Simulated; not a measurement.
# NiTe2 under pressure

Theory: DFT PBE+D3(BJ), scalar-relativistic, plane waves, PAW. Settings: 420 eV cutoff, 12×12×8 k-mesh, Gaussian smearing of 0.10 eV, no spin polarisation.

Reference structure (relaxed):

```
CELL_PARAMETERS angstrom
3.84083 0.00000 0.00000
-1.92042 3.32626 0.00000
0.00000 0.00000 5.11684
ATOMIC_POSITIONS crystal
Ni 0.00000 0.00000 0.00000
Te 0.33333 0.66667 0.25618
Te 0.66667 0.33333 0.74382
```

Cell and atoms are relaxed at each pressure within the symmetry of the start, at zero temperature, so transitions that lower the symmetry aren't seen. The k-mesh given is that at zero pressure and may differ at others. a, b and c are the lengths of the cell vectors above.

| P (GPa) | V (Å³/atom) | V/V0 | a (Å) | b (Å) | c (Å) |
| --- | --- | --- | --- | --- | --- |
| -1 | 22.17 | 1.017 | 3.854 | 3.854 | 5.169 |
| 0 | 21.79 | 1.000 | 3.841 | 3.841 | 5.117 |
| 1 | 21.48 | 0.986 | 3.829 | 3.829 | 5.076 |
| 4 | 20.73 | 0.951 | 3.795 | 3.795 | 4.987 |
| 12 | 19.30 | 0.886 | 3.722 | 3.722 | 4.827 |
| 25 | 17.80 | 0.817 | 3.632 | 3.632 | 4.675 |
| 50 | 16.03 | 0.736 | 3.515 | 3.515 | 4.497 |
| 90 | 14.36 | 0.659 | 3.392 | 3.392 | 4.323 |

Task: What bulk modulus and pressure derivative fit these points?

Result: A third-order Birch–Murnaghan fit gives B0 = 73 GPa and B0' = 5.2.

Task: Which cell vector or vectors give way most up to 90 GPa?

Result: c: the changes are a -11.7 %, b -11.7 %, c -15.5 %.

Cost: 8 of the runs behind this (inputs of 3 atoms) took 80 s to 2.3 min of wall time each (median 1.7 min), on one thread of Arm Neoverse V1 (where recorded). For example: PBE+D3(BJ) cell relaxation, 1.8 min. Some hosts were shared with other jobs. The program was a development build.
